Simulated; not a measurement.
## ZrS: strain energy, fitted

ZrS, Fm-3m, a = 5.225 Å. The structure is a COD entry; whether it is the stable form wasn't checked. The program: r2SCAN, PAW, 500 eV, Γ-centred 14×14×10 mesh on 4 atoms, Gaussian smearing 0.10 eV; no spin polarisation. Series: strain along c alone, the other axes held, atoms fixed by symmetry; x is the strain in per cent. The axes a, b, c are those of the computed cell (3.695, 3.695, 5.225 Å), along [1 1 0], [-1 1 0], [0 0 1] of the cell named above. y is the free energy over the unstrained cell, V0 = 17.830 Å³/atom.

| x (%) | y (meV/atom) |
| --- | --- |
| -3.0 | ? |
| -2.0 | 6.97 |
| -1.0 | 1.38 |
| 0.0 | 0.00 |
| 1.0 | 2.05 |
| 2.0 | 7.03 |
| 3.0 | 14.60 |

Task: Fit y = c2 x² + c3 x³ to the other rows, turn c2 into a modulus, and predict the missing energy.

Result: Least squares on the rows shown. y = 1.7076 x² − 0.022812 x³. In eV per unit strain² c2 is 17.08; this is C33 with relaxed ions (E = ½ C33 V0 ε²): 2 × 17.08 × 160.2 / (17.830) = 307 GPa. The unstrained cell keeps some stress along the strain, worth a slope of 0.44 meV/atom per %, which the form leaves out. With a term in x⁴ added, the coefficient of x² becomes 1.846, 8 % more, which shows how far this figure hangs on the form. At x = -3.0 the fit asked for gives 15.98 meV/atom. The run gave 17.49 meV/atom, so the fit is 1.51 meV/atom too low, 8.6 % of the span of the series, against an rms of 0.29 meV/atom on the fitted rows. The row lies outside the fitted range. With a term in x⁴ added, a fit to the same known rows predicts 14.29 meV/atom, further off still.

Run times: 7 of the runs behind this (r2SCAN single point; inputs of 4 atoms) took 23 to 28 s of wall time each (median 26 s), on one thread of Intel Xeon 6975P-C (Granite Rapids). Launch command: `dft run input.yaml --threads 1 --pin off --max-ram 2560MiB --backend cpu --events-out ev --progress --plain --runs-dir out`. The hosts were shared, and the program was a development build.
